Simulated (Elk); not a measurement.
**Where the states of Zr lie**

```
Zr
1.0
     0.00000    2.26462    2.26462
     2.26462    0.00000    2.26462
     2.26462    2.26462    0.00000
Zr
1
Direct
  0.00000 0.00000 0.00000
```

The cell is the one relaxed in the Materials Project (mp-8635), not relaxed further here; entries there can be hypothetical.

These are results of Elk 11.2.3 with local patches, DFT, PBE, all-electron APW+lo, Dirac cores, scalar-relativistic bands, not measurements.

Numerical set-up: a Γ-centred 11×11×11 k mesh, Fermi–Dirac smearing of 0.0272 eV, R·Kmax = 8 on the mean sphere radius, lmax = 10, no spin polarisation; no run of a second program bears this one out, and levels, gaps and moments can depend on Elk's basis and start.

States per eV and cell, averaged over 0.6 eV, from -5.5 to 3.5 eV, with energies (bin centres) from the Fermi level; empty bins are left out. The partial columns, the largest 4 alone, are parts inside the muffin-tin spheres by angular momentum, or the part between the spheres (interstitial), summed over atoms of an element.

```json
{"E (eV)": "-5.3", "total": "0.02", "Zr d": "0.00", "interstitial": "0.02", "Zr p": "0.00", "Zr s": "0.01"}
{"E (eV)": "-4.8", "total": "0.08", "Zr d": "0.00", "interstitial": "0.05", "Zr p": "0.00", "Zr s": "0.03"}
{"E (eV)": "-4.2", "total": "0.14", "Zr d": "0.00", "interstitial": "0.09", "Zr p": "0.01", "Zr s": "0.04"}
{"E (eV)": "-3.6", "total": "0.22", "Zr d": "0.01", "interstitial": "0.14", "Zr p": "0.01", "Zr s": "0.06"}
{"E (eV)": "-3.0", "total": "0.51", "Zr d": "0.10", "interstitial": "0.29", "Zr p": "0.03", "Zr s": "0.09"}
{"E (eV)": "-2.4", "total": "1.10", "Zr d": "0.36", "interstitial": "0.57", "Zr p": "0.04", "Zr s": "0.12"}
{"E (eV)": "-1.9", "total": "1.34", "Zr d": "0.59", "interstitial": "0.62", "Zr p": "0.05", "Zr s": "0.08"}
{"E (eV)": "-1.3", "total": "1.12", "Zr d": "0.58", "interstitial": "0.47", "Zr p": "0.05", "Zr s": "0.02"}
{"E (eV)": "-0.7", "total": "1.24", "Zr d": "0.63", "interstitial": "0.52", "Zr p": "0.07", "Zr s": "0.01"}
{"E (eV)": "-0.1", "total": "1.38", "Zr d": "0.70", "interstitial": "0.56", "Zr p": "0.10", "Zr s": "0.01"}
{"E (eV)": "0.5", "total": "1.70", "Zr d": "0.89", "interstitial": "0.66", "Zr p": "0.12", "Zr s": "0.02"}
{"E (eV)": "1.0", "total": "1.36", "Zr d": "0.80", "interstitial": "0.46", "Zr p": "0.07", "Zr s": "0.01"}
{"E (eV)": "1.6", "total": "1.21", "Zr d": "0.82", "interstitial": "0.34", "Zr p": "0.04", "Zr s": "0.00"}
{"E (eV)": "2.2", "total": "1.04", "Zr d": "0.72", "interstitial": "0.27", "Zr p": "0.03", "Zr s": "0.00"}
{"E (eV)": "2.8", "total": "1.20", "Zr d": "0.88", "interstitial": "0.28", "Zr p": "0.03", "Zr s": "0.01"}
{"E (eV)": "3.3", "total": "0.87", "Zr d": "0.67", "interstitial": "0.18", "Zr p": "0.02", "Zr s": "0.00"}
```

(1) Which of the resolved shells contributes most within 0.3 eV of the Fermi level?

(2) Where is the centre of the filled Zr d states between -15 eV and the top of the filled states?

## Answers

(1) Zr d, with 51 % of all states there; Zr p follows with 7 %.

(2) -1.33 eV from the Fermi level.

The Elk run behind this took 22 s on one thread (processor not recorded).
